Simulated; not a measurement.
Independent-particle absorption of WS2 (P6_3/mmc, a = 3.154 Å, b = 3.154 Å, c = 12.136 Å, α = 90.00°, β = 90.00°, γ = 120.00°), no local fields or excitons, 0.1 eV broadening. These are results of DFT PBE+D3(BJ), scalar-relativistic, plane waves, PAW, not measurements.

Settings: cutoff 420 eV, Γ-centred mesh 12×12×4 on the computed 6-atom cell, Gaussian smearing of 0.02 eV; no spin polarisation. The spectrum is summed on a 18×18×6 mesh.

```yaml
crystal:
  lattice:
    - [3.15416, 0.00000, 0.00000]
    - [-1.57708, 2.73158, 0.00000]
    - [0.00000, 0.00000, 12.13575]
  atoms:
    - { symbol: W, position: [0.33333, 0.66667, 0.75000] }
    - { symbol: W, position: [0.66667, 0.33333, 0.25000] }
    - { symbol: S, position: [0.33333, 0.66667, 0.12025] }
    - { symbol: S, position: [0.66667, 0.33333, 0.62025] }
    - { symbol: S, position: [0.33333, 0.66667, 0.37975] }
    - { symbol: S, position: [0.66667, 0.33333, 0.87975] }
```

photon energy (eV), ε2,xx and a bar:
```
      0.0       0.00
      0.4       0.00
      0.6       0.00
      1.0       0.00
      1.4       0.00
      1.8       0.68 #
      2.0       4.80 ######
      2.4      12.99 #################
      2.8      22.95 ##############################
      3.0      19.71 ##########################
      3.4      17.25 #######################
      3.8      14.37 ###################
      4.2      12.79 #################
      4.4      16.35 #####################
      4.8      16.20 #####################
      5.2      12.15 ################
      5.4      11.21 ###############
      5.8      10.12 #############
      6.2      11.84 ###############
      6.6       8.94 ############
      6.8       8.66 ###########
      7.2       6.33 ########
      7.6       5.43 #######
      7.8       5.59 #######
      8.2       4.22 ######
      8.6       5.07 #######
      9.0       4.29 ######
      9.2       4.08 #####
      9.6       4.86 ######
     10.0       4.69 ######
     10.2       4.00 #####
     10.6       4.20 #####
     11.0       4.35 ######
     11.4       5.36 #######
     11.6       4.74 ######
     12.0       3.33 ####
```

The strongest peak lies near 2.8 eV. ε∞ (xx, yy, zz) = 14.8, 14.8, 9.7.

Run time: a run of the calculation behind this (6 atoms in its input) took 5.9 min (wall time) on one thread of Arm Neoverse V2, with a peak memory of 1.5 GiB. The command was `dft run input.yaml --threads 1 --pin off --max-ram 2560MiB --backend cpu --events-out ev --progress --plain --runs-dir out`. The host was shared with other jobs. The program was a development build.
